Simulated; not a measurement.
LaS:

```xyz
2
Lattice="0.0000 2.9270 2.9270 2.9270 0.0000 2.9270 2.9270 2.9270 0.0000" Properties=species:S:1:pos:R:3 pbc="T T T"
La    0.0000    0.0000    0.0000
S     2.9270    2.9270    2.9270
```

- Program: an electronic-structure code
- Task: relaxation of cell and atoms
- Functional: RPBE
- Potentials or basis: all-electron LAPW, scalar-relativistic
- Basis error allowed: 0.001 eV/atom
- k mesh: 8 × 8 × 8
- Occupations: fermi-dirac, width 0.05 eV
- Spin: no spin polarisation

At the start: volume 25.08 Å³/atom.

Task: How do energy, volume and symmetry change on relaxing?

Result: Over 4 steps the energy falls by 9.7 meV/atom and the volume is 26.09 Å³/atom (+4.0 %); space group Fm-3m (No. 225, to 0.05 Å).

The path:
```csv
step,energy change (eV),largest force (eV/Å),volume (Å³)
1,0.0000,0.0000,50.15
2,-0.0194,0.0000,52.29
3,-0.0194,0.0000,52.18
4,-0.0194,0.0000,52.18
```

Final structure:
```xyz
2
Lattice="0.0000 2.9660 2.9660 2.9660 0.0000 2.9660 2.9660 2.9660 0.0000" Properties=species:S:1:pos:R:3 pbc="T T T"
La    0.0000    0.0000    0.0000
S     2.9660    2.9660    2.9660
```

Cost: the RPBE cell relaxation behind this (2 atoms in its input) needed 12 s on 2 threads of Arm Neoverse V1, with a peak memory of 0.28 GiB. The command was `dft run input.yaml --threads 2 --pin off --max-ram 6144MiB --backend cpu --events-out ev --progress --plain --runs-dir out`. The host was shared with other jobs. The program was a development build.
